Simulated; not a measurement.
A sublattice moved along a line in SiO₂

The calculation used an electronic-structure code, DFT PBE+D3(BJ), scalar-relativistic, plane waves, PAW. Settings: plane waves to 420 eV, k-mesh 6×6×4 (Γ-centred), Gaussian smearing 0.05 eV. No spin polarisation. Energies are free energies at this smearing, counted from the undisturbed cell; pressure is positive in compression.

Reference structure (relaxed at this level):

```
Si O
1.0
     4.91528    0.00000    0.00000
    -2.45764    4.25676    0.00000
     0.00000    0.00000    5.42209
Si O
3 6
Direct
  0.46612 0.00000 0.66667
  0.00000 0.46612 0.33333
  0.53388 0.53388 0.00000
  0.27398 0.41015 0.22023
  0.58985 0.86384 0.88690
  0.13616 0.72602 0.55356
  0.41015 0.27398 0.77977
  0.86384 0.58985 0.11310
  0.72602 0.13616 0.44644
```

Every Si atom is moved by x along the Cartesian unit vector (0.000, 0.000, 1.000); the cell and all other atoms stay fixed.

```tsv
x (Å)	ΔE (meV/cell)
-0.3000	4544.9
-0.1500	1115.9
0.0000	0.0
0.0375	69.3
0.0750	277.5
0.1125	625.8
0.1875	1750.1
0.2250	2531.1
0.2625	3461.8
```

**Question.** Predict the gap on the mesh (eV) at each point.

**Answer.**
```tsv
x (Å)	gap on the mesh (eV)
-0.3000	5.47
-0.1500	5.75
0.0000	5.83
0.0375	5.83
0.0750	5.81
0.1125	5.79
0.1875	5.70
0.2250	5.64
0.2625	5.57
```

Timing: 9 of the runs behind this (PBE+D3(BJ) single point; inputs of 9 atoms) needed 2.5 to 4.1 s of wall time each (median 3 s), on 2 threads of Intel Xeon 6975P-C (Granite Rapids) or Intel Xeon Platinum 8488C (Sapphire Rapids). The hosts were shared, so the times are rough. The program was a development build.
